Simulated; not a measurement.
The system is CdO2.

```
CELL_PARAMETERS angstrom
3.47623 0.00000 0.00000
-1.73811 3.01050 0.00000
0.00000 0.00000 4.14808
ATOMIC_POSITIONS crystal
Cd 0.00000 0.00000 0.00000
O 0.33333 0.66667 0.24422
O 0.66667 0.33333 0.75578
```

The cell comes from a database or a generator and needn't be the stable form of this composition.

* Program: an electronic-structure code
* Task: relaxation of cell and atoms
* Functional: PBEsol
* Dispersion: D3(BJ)-ATM
* Potentials or basis: built-in PAW
* Cutoff: 420 eV (not typed: the program's choice for these potentials)
* k mesh: 9 × 9 × 7
* Occupations: fermi-dirac, width 0.05 eV
* Spin: no spin polarisation

At the start: volume 14.47 Å³/atom.

Q: Where does the relaxation end?

A: It ends after 10 steps and the volume is 11.45 Å³/atom (-20.9 %); space group P-3m1 (No. 164, to 0.05 Å).

The path:
```csv
step,energy change (eV),largest force (eV/Å),volume (Å³)
1,0.0000,0.3153,43.41
2,-0.2735,0.0866,38.69
3,-0.3861,0.1546,35.63
4,-0.4115,0.0774,33.80
5,-0.4143,0.0474,34.57
6,-0.4148,0.0089,34.56
7,-0.4147,0.0009,34.57
8,-0.4026,0.0016,34.57
9,-0.4041,0.0003,34.34
10,-0.4030,0.0003,34.34
```

Final structure:
```cif
data_structure
_symmetry_space_group_name_H-M 'P 1'
_symmetry_Int_Tables_number 1
_cell_length_a 3.3400
_cell_length_b 3.3400
_cell_length_c 3.5546
_cell_angle_alpha 90.000
_cell_angle_beta 90.000
_cell_angle_gamma 120.000
_cell_volume 34.34
loop_
_atom_site_label
_atom_site_type_symbol
_atom_site_fract_x
_atom_site_fract_y
_atom_site_fract_z
_atom_site_occupancy
Cd1 Cd 0.00000 0.00000 0.00000 1
O1 O 0.33333 0.66667 0.28447 1
O2 O 0.66667 0.33333 0.71553 1
```

Caveat: the volume moved by over 15 %; the plane-wave basis is chosen anew once the cell has moved, so the energies of steps on either side of that aren't comparable; the pressure holds a Pulay correction of +0.8 GPa for the finite cutoff; pairwise dispersion overbinds metals, which lowers pressure and volume; the PAW data sets come from PBE, with cores solved anew for the run's functional, which leaves a small shift of forces and pressure.

Run time: the run behind this (3 atoms in its input) took 37 s (wall time) on 2 threads of Intel Xeon at 2.5 GHz (Skylake/Cascade Lake), with a peak memory of 0.41 GiB. Command: `dft run input.yaml --threads 2 --pin off --max-ram 5632MiB --backend cpu --events-out ev --progress --plain --runs-dir out`. The host was shared, so the time is rough. The program was a development build.
